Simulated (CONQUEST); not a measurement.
# TaS2 (P-3m1) in CONQUEST: equation of state

Aim: energy against volume of TaS2 in PBEsol, for its equilibrium volume and stiffness.

All numbers are computed with CONQUEST 1.3; they aren't measurements. Logs are shortened: lines on timing, memory, paths and dates and some standing lists are left out, and cuts for length are marked.

## Step 1: The crystal as given

Symmetry: P-3m1, No. 164, trigonal system. The conventional cell has a = 3.350 Å, b = 3.350 Å, c = 5.860 Å, α = 90.00°, β = 90.00°, γ = 120.00°. Ta (site symmetry -3m) has 6 S at 2.43 Å as nearest neighbours. S (site symmetry 3m) has 3 Ta at 2.43 Å as nearest neighbours.

## Step 2: Equation of state, PBEsol, 17.85 Å³/atom (volume scaled by 0.94)

The input, Conquest_input:

```
IO.Title TaS2
IO.Coordinates coords.dat
IO.FractionalAtomicCoords T
IO.Iprint 2
IO.Iprint_init 1
General.NumberOfSpecies 2
General.PseudopotentialType hamann
AtomMove.TypeOfRun static
AtomMove.FullStress T
Grid.PointsAlongX 32
Grid.PointsAlongY 60
Grid.PointsAlongZ 60
DM.SolutionMethod diagon
Diag.MPMesh T
Diag.GammaCentred T
Diag.MPMeshX 8
Diag.MPMeshY 5
Diag.MPMeshZ 5
Diag.kT 0.00183747
minE.SCTolerance 1e-6
SC.MaxIters 100
IO.AtomChargeOutput T
%block ChemicalSpeciesLabel
1 180.950 Ta
2 32.070 S
%endblock
```

The input, coords.dat:

```
    6.2013506942     0.0000000000     0.0000000000
    0.0000000000    10.7410544772     0.0000000000
    0.0000000000     0.0000000000    10.8477358413
6
  0.0000000000   0.0000000000   0.0000000000 1 T T T
  0.5000000000   0.5000000000   0.0000000000 1 T T T
  0.0000000000   0.3333333330   0.2500000000 2 T T T
  0.5000000000   0.8333333330   0.2500000000 2 T T T
  0.0000000000   0.6666666670   0.7500000000 2 T T T
  0.5000000000   0.1666666670   0.7500000000 2 T T T
```

Potentials or basis: PseudoDojo NC PBEsol, DZP, grid of 32 × 60 × 60 points.

On the command line:

```console
$ OMP_NUM_THREADS=1 Conquest
```

Standard output:

```text
Simulation cell dimensions:     6.2014 a0 x    10.7411 a0 x    10.8477 a0

      Atomic coordinates (a0)
         Atom         X         Y         Z  Species
            1    0.0000    0.0000    0.0000        1
            2    3.1007    5.3705    0.0000        1
            3    0.0000    3.5804    2.7119        2
            4    3.1007    8.9509    2.7119        2
            5    0.0000    7.1607    8.1358        2
            6    3.1007    1.7902    8.1358        2

         Monkhorst-Pack mesh:   8 x   5 x   5 gamma-centred
        This calculation includes non-local pseudopotentials,
         with a maximum core radius of      7.69991177

    Job title: TaS2
    Job to be run: static calculation

[... 5 lines left out ...]
      Using Fermi-Dirac smearing

    Integration grid size:     32 x   60 x   60

    Integration grid spacing:  0.194 a0 x 0.179 a0 x 0.181 a0

    Number of species:  2
    --------------------------------------------------------
    |   #  mass (au)  Charge (e)  SF Rad (a0)  NSF  Label  |
    --------------------------------------------------------
    |   1    180.950      13.000        7.945   19  Ta     |
    |   2     32.070       6.000        6.395   13  S      |
    --------------------------------------------------------
          SCF tolerance:                 0.00000100
          SCF iterations:               100

    LibXC version:  6. 2. 2
    Using the GGA functional Perdew, Burke & Ernzerhof SOL
    Using the GGA functional Perdew, Burke & Ernzerhof SOL

           radial cut-off to be used is taken to be max PAO cut-off radius for this species:    7.699912

           greatest ang. mom. for making density from PAOs:  2

           radial cut-off to be used is taken to be max PAO cut-off radius for this species:    6.083497

           greatest ang. mom. for making density from PAOs:  2
    Minimum blocs/proc is     1800. Maximum blocs/proc is     1800
    set_atom_dens: In set_atomic_density, electrons :      50.000000000000
 matrix_size & matrix_size_padH =           90          90

    Screened ion int: energy:    -122.249711810549 Ha

    new_SC_potl: Starting.  Tolerance:  0.10000E-05

    PulayMixSC: Starting Pulay mixing, A_up =  0.500 A_dn =  0.500
    PulayMixSC: Spin non-polarised calculation.
          Harris-Foulkes Energy            :      -174.423218527572573 Ha
          GroundState Energy (E-(1/2)TS)   :      -174.423591802019757 Ha
          Free Energy (E-TS)               :      -174.423965076466942 Ha
          DFT Total Energy                 :      -174.333430165716521 Ha
          Total number of electrons        :        49.999999999999460
    PulayMixSC: Pulay iteration     1 residual:              0.26028E-02
          Harris-Foulkes Energy            :      -174.406157507077296 Ha
          GroundState Energy (E-(1/2)TS)   :      -174.406625291834132 Ha
          Free Energy (E-TS)               :      -174.407093076590968 Ha
          DFT Total Energy                 :      -174.324231960028300 Ha
          Total number of electrons        :        50.000023227004817
    PulayMixSC: Pulay iteration     2 residual:              0.16155E-02
          Harris-Foulkes Energy            :      -174.396606072108938 Ha
          GroundState Energy (E-(1/2)TS)   :      -174.397031098407638 Ha
          Free Energy (E-TS)               :      -174.397456124706309 Ha
          DFT Total Energy                 :      -174.362003588976251 Ha
          Total number of electrons        :        50.000031123158010
    PulayMixSC: Pulay iteration     3 residual:              0.98162E-03
          Harris-Foulkes Energy            :      -174.389677031167196 Ha
          GroundState Energy (E-(1/2)TS)   :      -174.390140017432685 Ha
          Free Energy (E-TS)               :      -174.390603003698203 Ha
          DFT Total Energy                 :      -174.387695441777794 Ha
          Total number of electrons        :        50.000040159279791
    PulayMixSC: Pulay iteration     4 residual:              0.29353E-03
          Harris-Foulkes Energy            :      -174.389234554092099 Ha
          GroundState Energy (E-(1/2)TS)   :      -174.389700715418229 Ha
          Free Energy (E-TS)               :      -174.390166876744360 Ha
          DFT Total Energy                 :      -174.389220719852517 Ha
          Total number of electrons        :        50.000048638068648
    PulayMixSC: Pulay iteration     5 residual:              0.31212E-04
          Harris-Foulkes Energy            :      -174.389229903709548 Ha
          GroundState Energy (E-(1/2)TS)   :      -174.389696069075796 Ha
          Free Energy (E-TS)               :      -174.390162234442016 Ha
          DFT Total Energy                 :      -174.389228441356238 Ha
          Total number of electrons        :        50.000048112081913
    PulayMixSC: Pulay iteration     6 residual:              0.84221E-05
          Harris-Foulkes Energy            :      -174.389229582097755 Ha
          GroundState Energy (E-(1/2)TS)   :      -174.389695704572830 Ha
          Free Energy (E-TS)               :      -174.390161827047876 Ha
          DFT Total Energy                 :      -174.389229577582967 Ha
          Total number of electrons        :        50.000047521026616
    PulayMixSC: Pulay iteration     7 residual:              0.95373E-06
    PulayMixSC: Reached SCF tolerance of  0.95373E-06 after      7 iterations
      | Number of electrons      =        50.000048
      |* band energy as 2Tr[K.H] =       -43.129000264965043 Ha
      |  screened ion-ion energy =      -122.249711810549073 Ha
      |  Ha correction           =         0.416744219650721 Ha
      |  XC correction           =        -9.427276937016449 Ha
      | GS Energy as E-(1/2)TS   =      -174.389695704572830 Ha
      | Free Energy as E-TS      =      -174.390161827047876 Ha
      |* Harris-Foulkes energy   =      -174.389229582097755 Ha
      |* DFT total energy        =      -174.389229577582967 Ha
      |  estimated accuracy      =        -0.000000004514789 Ha

    force: Forces on atoms (Ha/a0)
    force:  Atom   X              Y              Z
    force:     1  -0.0000000000   0.0000000000  -0.0000000000
    force:     2  -0.0000000000  -0.0000000000   0.0000000000
    force:     3  -0.0000000001   0.0001034613   0.0466089468
    force:     4  -0.0000000001   0.0001034613   0.0466089468
    force:     5  -0.0000000000  -0.0001034613  -0.0466089468
    force:     6  -0.0000000000  -0.0001034613  -0.0466089468

    force: Maximum force :        0.04660895(Ha/a0) on atom         6 in z direction
    force: Force Residual:        0.03805614 Ha/a0
    force: Total stress:        -14.77160394    -0.00000001     0.00000002 GPa
                            -0.00000001   -14.78739240     0.00569489
                             0.00000002     0.00569489   -19.84016402
    force: Average pressure:     16.46638679 GPa

    force: Finished force
    get_E_and_F: Change in energy during last step of electronic optimisation:  0.32161E-06

    BIBLIOGRAPHY: Please consider citing the following references in the conquest.bib file

    CONQUEST:         Bowler2002pt, Miyazaki2004, Nakata2020
    Basis:            Bowler2019
    DM:               Bowler:2006xr
    Pseudopotentials: Hamann2013, Bowler2019
    XC references from LibXC:
```

Run time: 69 s. Hardware: 1 thread of Intel Xeon Platinum 8488C (Sapphire Rapids), shared host; peak memory 0.88 GiB.

Results:

- Free energy: -4745.3981 eV
- Pressure: 16.5 GPa
- Largest force: 2.397 eV/Å
- Band gap on the k mesh: none (metal or under the smearing width)
- Mulliken charges: Ta +0.90; S -0.45 e

Caveat: Mulliken charges move with the basis; this functional lacks dispersion, which binds the layers, so the pressure and a relaxed spacing across them are unreliable; the basis of atomic orbitals isn't converged, which shifts pressures, moduli and gaps; forces of over 1 eV/Å show positions far from the minimum, so gaps and moduli don't describe the material at rest.

## Step 3: Equation of state, PBEsol, 18.23 Å³/atom (volume scaled by 0.96)

Conquest_input is that of step 2.

Changes to coords.dat since step 2:

```diff
@@ -1,4 +1,4 @@
-    6.2013506942     0.0000000000     0.0000000000
-    0.0000000000    10.7410544772     0.0000000000
-    0.0000000000     0.0000000000    10.8477358413
+    6.2450236169     0.0000000000     0.0000000000
+    0.0000000000    10.8166981982     0.0000000000
+    0.0000000000     0.0000000000    10.9241308641
 6
```

Potentials or basis: PseudoDojo NC PBEsol, DZP, grid of 32 × 60 × 60 points.

On the command line:

```console
$ OMP_NUM_THREADS=1 Conquest
```

Run time: 74 s. Hardware: 1 thread of Intel Xeon Platinum 8488C (Sapphire Rapids), shared host; peak memory 0.88 GiB.

Results (log left out):

```yaml
Free_energy: -4745.6020 eV
Pressure: 12.2 GPa
Largest_force: 1.954 eV/Å
Band_gap_on_the_k_mesh: none (metal or under the smearing width)
Mulliken_charges: Ta +0.89; S -0.45 e
```

Caveat: Mulliken charges move with the basis; this functional lacks dispersion, which binds the layers, so the pressure and a relaxed spacing across them are unreliable; the basis of atomic orbitals isn't converged, which shifts pressures, moduli and gaps; forces of over 1 eV/Å show positions far from the minimum, so gaps and moduli don't describe the material at rest.

## Step 4: Equation of state, PBEsol, 18.60 Å³/atom (volume scaled by 0.98)

Conquest_input is that of step 3.

Changes to coords.dat since step 3:

```diff
@@ -1,4 +1,4 @@
-    6.2450236169     0.0000000000     0.0000000000
-    0.0000000000    10.8166981982     0.0000000000
-    0.0000000000     0.0000000000    10.9241308641
+    6.2880941064     0.0000000000     0.0000000000
+    0.0000000000    10.8912984742     0.0000000000
+    0.0000000000     0.0000000000    10.9994720785
 6
```

On the command line:

```console
$ OMP_NUM_THREADS=1 Conquest
```

Wall time 73 s (1 thread of Intel Xeon Platinum 8488C (Sapphire Rapids), shared host); peak memory 0.85 GiB.

The run converged. Its results:

| Item | Value |
| --- | --- |
| Free energy | -4745.7500 eV |
| Pressure | 8.7 GPa |
| Largest force | 1.553 eV/Å |
| Band gap on the k mesh | none (metal or under the smearing width) |
| Mulliken charges | Ta +0.88; S -0.44 e |

Caveat: Mulliken charges move with the basis; this functional lacks dispersion, which binds the layers, so the pressure and a relaxed spacing across them are unreliable; the basis of atomic orbitals isn't converged, which shifts pressures, moduli and gaps; forces of over 1 eV/Å show positions far from the minimum, so gaps and moduli don't describe the material at rest.

(Continued in part 2 of 2.)
